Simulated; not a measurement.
## FeB₄: a fit and a missing row

FeB₄, Pnnm, a = 4.519 Å, b = 5.279 Å, c = 3.006 Å. The structure is a COD entry; whether it is the stable form wasn't checked. The program: PBE, PAW, 420 eV, Γ-centred 8×8×12 mesh on 10 atoms, Gaussian smearing 0.10 eV; no spin polarisation. Shape and atoms are relaxed at each volume; pressure is positive in compression.

| V (Å³/atom) | P (GPa) |
| --- | --- |
| 6.309 | 43.94 |
| 6.524 | 30.34 |
| 6.739 | 18.67 |
| 6.954 | 8.62 |
| 7.169 | -0.03 |
| 7.385 | -7.48 |
| 7.600 | ? |
| 7.886 | -20.99 |

Task: Take V0 = 7.169 Å³/atom, count pressures from its P0 = -0.03 GPa, fit the third-order Birch–Murnaghan form to the other rows, and predict the missing pressure.

Result: With the Eulerian strain f = ½[(V0/V)^(2/3) − 1] and y = (P − P0)/[3f(1 + 2f)^(5/2)], the form is the line y = B0 + 1.5 B0 (B0′ − 4) f. Rows (f, y): 0.04446, 266.4; 0.03243, 266.8; 0.02105, 267.1; 0.01025, 267.4; -0.00980, 266.3; -0.03079, 266.0. Means f = 0.01127, y = 266.67; Σ(Δf)² = 0.003859, ΣΔfΔy = 0.03323; the slope is their ratio. y = 266.6 + 8.610 f GPa, so B0 = 266.6 GPa and B0′ = 4 + 2 × (8.610)/(3 × 266.6) = 4.02. At V = 7.600, f = -0.01909, y = 266.44 and P = -13.87 GPa. The run gave -13.86 GPa, so the fit is 0.01 GPa too low, within the rms miss on the fitted rows (0.04 GPa).

Spin polarisation was left out, and a magnetic state may lie lower.

Cost: 8 runs of about 27 core-minutes in all, on Arm Neoverse V1 (shared hosts).